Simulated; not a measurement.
**Response of ScBi to small distortions**

```yaml
crystal:
  lattice:
    - [0.00000, 3.01210, 3.01210]
    - [3.01210, 0.00000, 3.01210]
    - [3.01210, 3.01210, 0.00000]
  atoms:
    - { symbol: Sc, position: [0.50000, 0.50000, 0.50000] }
    - { symbol: Bi, position: [0.00000, 0.00000, 0.00000] }
```

Atoms are numbered in the order listed.

The conventional cell has a = 6.024 Å, b = 6.024 Å, c = 6.024 Å, α = 90.00°, β = 90.00°, γ = 90.00°. Around Sc (atom 1) lie 6 Bi at 3.01 Å. Bi (atom 2) is surrounded by 6 Sc at 3.01 Å.

The cell is the one relaxed in the Materials Project (mp-570632), not relaxed further here; entries there can be hypothetical.

Spin–orbit coupling is left out, though it moves levels of the heavy atoms by tenths of an eV or more.

Level of theory: DFT, r2SCAN, all-electron LAPW, scalar-relativistic.

Settings: a Γ-centred 10×10×10 k mesh, Fermi–Dirac smearing of 0.08 eV, basis error target 0.5 meV/atom, no spin polarisation.

The unchanged cell is at -0.44 GPa.

In a metal, stresses and small energies carry noise from the k mesh.

x, y and z are the Cartesian axes of the cell as listed; fractional coordinates follow a strain, and an engineering shear is twice the off-diagonal strain component.

Task: One change gave: energy change under 1 meV/atom; stress change (xx, yy, zz, yz, xz, xy) 0.00, 0.00, 0.00, 0.00, 0.00, -0.25 GPa, compression positive. Which change was it?
A. xy engineering shear strain of +1 %
B. atom 2 (Bi) moved by (0.0849, 0.0849, 0.0000) Å
C. z strained by +1.5 % at fixed volume

Result: A. For z strained by +1.5 % at fixed volume: energy change +3 meV/atom; stress change (xx, yy, zz, yz, xz, xy) 0.89, 0.89, -1.55, 0.00, 0.00, 0.00 GPa, compression positive. For atom 2 (Bi) moved by (0.0849, 0.0849, 0.0000) Å: energy change +17 meV/atom; stress change (xx, yy, zz, yz, xz, xy) 0.52, 0.52, -0.03, 0.00, 0.00, -0.21 GPa, compression positive; change of the force on Bi2 (-0.389, -0.389, 0.000) eV/Å.

Task: What force constant does this one finite step give for Bi2 along its displacement (all its periodic images move with it)?

Result: k = −ΔF·u/|u|² = 4.58 eV/Å², so the force pulls the atom back.

Time and hardware: 4 timed runs behind this (inputs of 2 atoms) needed 24 to 98 s of wall time each, on one thread (processor not recorded). The program was a development build.
